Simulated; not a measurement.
**Mg2Ge: the effect of functional**

The system is Mg2Ge.

```
CELL_PARAMETERS angstrom
0.00000 3.16760 3.16760
3.16760 0.00000 3.16760
3.16760 3.16760 0.00000
ATOMIC_POSITIONS crystal
Ge 0.00000 0.00000 0.00000
Mg 0.75000 0.75000 0.75000
Mg 0.25000 0.25000 0.25000
```

The cell isn't the ideal one: volume scaled by 0.98.

Alike in all runs:

| Property | Result |
| --- | --- |
| Program | unnamed code |
| Task | single point |
| Potentials or basis | built-in PAW |
| k mesh | 7 × 7 × 7 |
| Occupations | fermi-dirac, width 0.05 eV |
| Spin | no spin polarisation |

Q: One run gave: gap on the mesh 0.26 eV; pressure -1.3 GPa. Which functional did it use?
A. LDA
B. PBEsol
C. r2SCAN

A: A.

| functional | cutoff | gap on the mesh (eV) | pressure (GPa) |
| --- | --- | --- | --- |
| r2SCAN | 500 eV (not typed: the program's choice for these potentials) | 0.57 | 0.8 |
| LDA | 420 eV (not typed: the program's choice for these potentials) | 0.26 | -1.3 |
| PBEsol | 420 eV (not typed: the program's choice for these potentials) | 0.21 | 0.7 |

Caveats: odd divisions of the mesh miss points on the zone boundary, where band edges often lie, so the gap on the mesh can be too wide; the PAW data sets come from PBE, with cores solved anew for the run's functional, which leaves a small shift of forces and pressure.

A k mesh can miss the band edges.

Runs at the PBE level aren't shown here.

Wall times with 3 atoms in the input: PBEsol single point, 1.6 s; LDA single point, 1.9 s; r2SCAN single point, 4.3 s. They ran on 2 threads of Arm Neoverse N1. Launch command: `dft run input.yaml --threads 2 --pin off --max-ram 5632MiB --backend cpu --events-out ev --progress --plain --runs-dir out`. Each time covers all that its run computed. The hosts were shared with other jobs. The program was a development build.
